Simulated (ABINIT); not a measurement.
# HgS (F-43m) in ABINIT: further runs, part 2 of 2

ABINIT 10.8.3 (patched build).

## Step 3: Band structure, LDA-Teter

run.abi reads:

```
ndtset 2

pp_dirpath "./"
pseudos "Hg.upf, S.upf"

acell 3*1.0
rprim
     0.0000000000     5.5290551817     5.5290551817
     5.5290551817     0.0000000000     5.5290551817
     5.5290551817     5.5290551817     0.0000000000
ntypat 2
znucl 80 16
natom 2
typat 1 2
xred
     0.0000000000     0.0000000000     0.0000000000
     0.7500000000     0.7500000000     0.7500000000

ecut 30.0

ixc 1

occopt 3
tsmear 0.00183747

nstep 100

iomode 3
prtwf 0
prteig 0
prtebands 0
enunit 2
prtden1 1

kptopt1 1
ngkpt1 8 8 8
nshiftk1 1
shiftk1 0.0 0.0 0.0
nband1 17
tolvrs1 1.0e-10

iscf2 -2
getden2 1
nband2 21
nbdbuf2 2
tolwfr2 1.0e-12
kptopt2 -9
ndivsm2 8
prteig2 1
prtvol2 -3
kptbounds2
     0.0000000000     0.0000000000     0.0000000000
     0.5000000000     0.0000000000     0.5000000000
     0.5000000000     0.2500000000     0.7500000000
     0.3750000000     0.3750000000     0.7500000000
     0.0000000000     0.0000000000     0.0000000000
     0.5000000000     0.5000000000     0.5000000000
     0.6250000000     0.2500000000     0.6250000000
     0.5000000000     0.2500000000     0.7500000000
     0.5000000000     0.5000000000     0.5000000000
     0.3750000000     0.3750000000     0.7500000000
```

Potentials or basis: PseudoDojo NC SR LDA v0.4.1 standard.

Run with:

```bash
abinit run.abi > log 2>&1
```

run.abo:

```text
.Version 10.8.3 of ABINIT
 DATASET    1 : space group F-4 3 m (#216); Bravais cF (face-center cubic)
================================================================================
 Values of the parameters that define the memory need for DATASET  1.
     intxc =       0    ionmov =       0      iscf =       7    lmnmax =       7
     lnmax =       7     mgfft =      40  mpssoang =       4    mqgrid =    3001
     natom =       2  nloc_mem =       1    nspden =       1   nspinor =       1
    nsppol =       1      nsym =      24    n1xccc =    2501    ntypat =       2
    occopt =       3   xclevel =       1
       mpw =        2691          nfft =       64000          nkpt =          29
================================================================================
================================================================================

 DATASET    2 : space group F-4 3 m (#216); Bravais cF (face-center cubic)
================================================================================
 Values of the parameters that define the memory need for DATASET  2.
     intxc =       0    ionmov =       0      iscf =      -2    lmnmax =       7
     lnmax =       7     mgfft =      40  mpssoang =       4    mqgrid =    3001
     natom =       2  nloc_mem =       1    nspden =       1   nspinor =       1
    nsppol =       1      nsym =      24    n1xccc =    2501    ntypat =       2
    occopt =       3   xclevel =       1
       mpw =        2695          nfft =       64000          nkpt =         139
================================================================================
================================================================================

--------------------------------------------------------------------------------
------------- Echo of variables that govern the present computation ------------
--------------------------------------------------------------------------------
 -outvars: echo values of preprocessed input variables --------
            acell      1.0000000000E+00  1.0000000000E+00  1.0000000000E+00 Bohr
              amu      2.00590000E+02  3.20660000E+01
             ecut      3.00000000E+01 Hartree
           enunit           2
           getden1          0
           getden2          1
[... 1967 lines left out ...]
 Eigenvalues (   eV  ) for nkpt= 139  k points:
 kpt#   1, nband= 21, wtk=  1.00000, kpt=  0.0000  0.0000  0.0000 (reduced coord)
-109.73683  -57.93709  -57.93709  -57.93709   -8.38083   -2.23246   -2.23246   -2.23246
  -1.31670   -1.31670    4.22491    4.89921    4.89921    4.89921   10.74270   10.74270
  10.74270   14.47737   16.30180   16.30180   17.68600
 kpt#   2, nband= 21, wtk=  1.00000, kpt=  0.0217  0.0000  0.0217 (reduced coord)
-109.73683  -57.93709  -57.93709  -57.93709   -8.37751   -2.23312   -2.23023   -2.23023
  -1.31782   -1.31596    4.15649    4.88589    4.88589    4.97097   10.70467   10.75733
  10.75733   14.53312   16.20237   16.30090   17.70816
 kpt#   3, nband= 21, wtk=  1.00000, kpt=  0.0435  0.0000  0.0435 (reduced coord)
-109.73683  -57.93711  -57.93710  -57.93710   -8.36759   -2.23500   -2.22355   -2.22355
  -1.32115   -1.31376    4.00079    4.84643    4.84643    5.13643   10.59737   10.80081
  10.80081   14.69283   15.95131   16.29822   17.76138
 kpt#   4, nband= 21, wtk=  1.00000, kpt=  0.0652  0.0000  0.0652 (reduced coord)
-109.73684  -57.93713  -57.93711  -57.93711   -8.35123   -2.23790   -2.21246   -2.21246
  -1.32657   -1.31014    3.81250    4.78233    4.78233    5.34015   10.43721   10.87206
  10.87206   14.93492   15.62920   16.29379   17.85023
 kpt#   5, nband= 21, wtk=  1.00000, kpt=  0.0870  0.0000  0.0870 (reduced coord)
[... 525 lines left out ...]
  -1.25746   -0.81396   -0.23795    2.06413    3.20229    7.99657    9.76491   12.29240
  12.80483   14.20864   16.24627   17.99224   19.27389
 kpt# 137, nband= 21, wtk=  1.00000, kpt=  0.3929  0.3929  0.7143 (reduced coord)
-109.73675  -57.93779  -57.93761  -57.93735   -7.65893   -1.98713   -1.75587   -1.48833
  -1.25318   -0.77057   -0.24661    1.98492    3.12038    8.04887    9.64820   12.46885
  12.97049   14.01264   16.27627   18.12446   19.31324
 kpt# 138, nband= 21, wtk=  1.00000, kpt=  0.3839  0.3839  0.7321 (reduced coord)
-109.73673  -57.93779  -57.93761  -57.93736   -7.64863   -1.99022   -1.73288   -1.50595
  -1.24677   -0.72252   -0.27166    1.94981    3.04616    8.07569    9.53435   12.63452
  13.12232   13.87556   16.33278   18.17038   19.10387
 kpt# 139, nband= 21, wtk=  1.00000, kpt=  0.3750  0.3750  0.7500 (reduced coord)
-109.73672  -57.93780  -57.93760  -57.93737   -7.64204   -1.99577   -1.71503   -1.52593
  -1.23843   -0.68485   -0.29402    1.95680    2.98191    8.08358    9.42064   12.74136
  13.25515   13.83801   16.41388   18.12522   18.89464

== END DATASET(S) ==============================================================
================================================================================

 -outvars: echo values of variables after computation  --------
            acell      1.0000000000E+00  1.0000000000E+00  1.0000000000E+00 Bohr
           etotal1    -1.7779563171E+02
            fcart1    -3.8046809291E-31  1.0543969444E-46  1.9023404646E-30
                       3.8046809291E-31 -1.0543969444E-46 -1.9023404646E-30
            rprim      0.0000000000E+00  5.5290551817E+00  5.5290551817E+00
                       5.5290551817E+00  0.0000000000E+00  5.5290551817E+00
                       5.5290551817E+00  5.5290551817E+00  0.0000000000E+00
           strten1     4.9066677911E-05  4.9066677911E-05  4.9066677911E-05
                       0.0000000000E+00  0.0000000000E+00  0.0000000000E+00
           xangst      0.0000000000E+00  0.0000000000E+00  0.0000000000E+00
                       4.3887749970E+00  4.3887749970E+00  4.3887749970E+00
             xred      0.0000000000E+00  0.0000000000E+00  0.0000000000E+00
                       7.5000000000E-01  7.5000000000E-01  7.5000000000E-01
 Calculation completed.
```

What came out:

- Free energy: -4838.0656 eV
- Pressure: -1.4 GPa
- Band gap on the k mesh: none (metal or under the smearing width)
- Valence electrons inside the program's atomic spheres: Hg 16.51; S 3.85

Levels at the corners of the path, in eV from the Fermi level:
```
point  band 11  band 12  band 13  band 14  band 15  band 16
    Γ    -0.73    -0.06    -0.06    -0.06     5.79     5.79
    X    -5.01    -2.43    -2.43     3.03     3.14     8.16
    W    -5.30    -2.95    -2.43     3.66     5.05     6.49
    K    -5.25    -3.00    -1.97     3.13     4.46     7.79
    Γ    -0.73    -0.06    -0.06    -0.06     5.79     5.79
    L    -5.68    -1.05    -1.05     1.35     6.54     6.54
    U    -5.25    -3.00    -1.97     3.13     4.46     7.79
    W    -5.30    -2.95    -2.43     3.66     5.05     6.49
    L    -5.68    -1.05    -1.05     1.35     6.54     6.54
    K    -5.25    -3.00    -1.97     3.13     4.46     7.79
```

Caveat: spin-orbit coupling is left out, which moves the levels of the heavy elements.
